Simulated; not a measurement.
Runs of the program on FeCu. It takes space group Cmmm (No. 65, orthorhombic). The conventional cell has a = 2.877 Å, b = 3.976 Å, c = 4.138 Å, α = 90.00°, β = 90.00°, γ = 90.00°. Around Cu (site symmetry mmm) lie 4 Cu at 2.45 Å and 4 Fe at 2.52 Å. Fe (site symmetry mmm) is surrounded by 4 Fe at 2.45 Å and 4 Cu at 2.52 Å. The cell comes from a database or a generator and needn't be the stable form of this composition.

```csv
task,level,spin,k mesh,points for each segment of the path,gap on the mesh (eV),pressure (GPa),moment (μB)
band structure,RPBE,"collinear, ferromagnetic start",8 × 8 × 5,14,none,6.7,2.61
band structure,LDA,"collinear, ferromagnetic start",8 × 8 × 5,14,none,(a),(b)
band structure,BLYP,"collinear, ferromagnetic start",8 × 8 × 5,14,none,(c),2.53
single point,LDA,"collinear, antiferromagnetic start",9 × 9 × 5,-,none,-15.6,2.41
band structure,PBEsol,"collinear, ferromagnetic start",8 × 8 × 5,14,none,-7.1,2.60
single point,LDA,"collinear, ferromagnetic start",9 × 9 × 5,-,none,-15.6,2.41
band structure,revPBE,"collinear, ferromagnetic start",8 × 8 × 5,14,none,5.3,2.60
```

Alike in all rows: potentials or basis built-in PAW; cell as given; cutoff (eV) 420; smearing fermi-dirac 0.05 eV.

**Question.** Estimate the missing entries.

**Answer.** (a) -14.2; (b) 2.54; (c) 9.1.

Caveats: the PAW data sets come from PBE, with cores solved anew for the run's functional, which leaves a small shift of forces and pressure.

A gap of «none» marks a metal or a gap under the smearing width.

Runs at the PBE level aren't shown here.

Wall times with 2 atoms in the input: LDA single point (2 runs), 3.9 to 4.6 s each; RPBE band structure, 5.8 s; BLYP band structure, 5.9 s; PBEsol band structure, 6 s; LDA band structure, 6.7 s; revPBE band structure, 7 s. They ran on 2 threads of Arm Neoverse V2. Launch command: `dft run input.yaml --threads 2 --pin off --max-ram 5632MiB --backend cpu --events-out ev --progress --plain --runs-dir out`. This isn't a like-for-like benchmark. The hosts were shared with other jobs. The program was a development build.
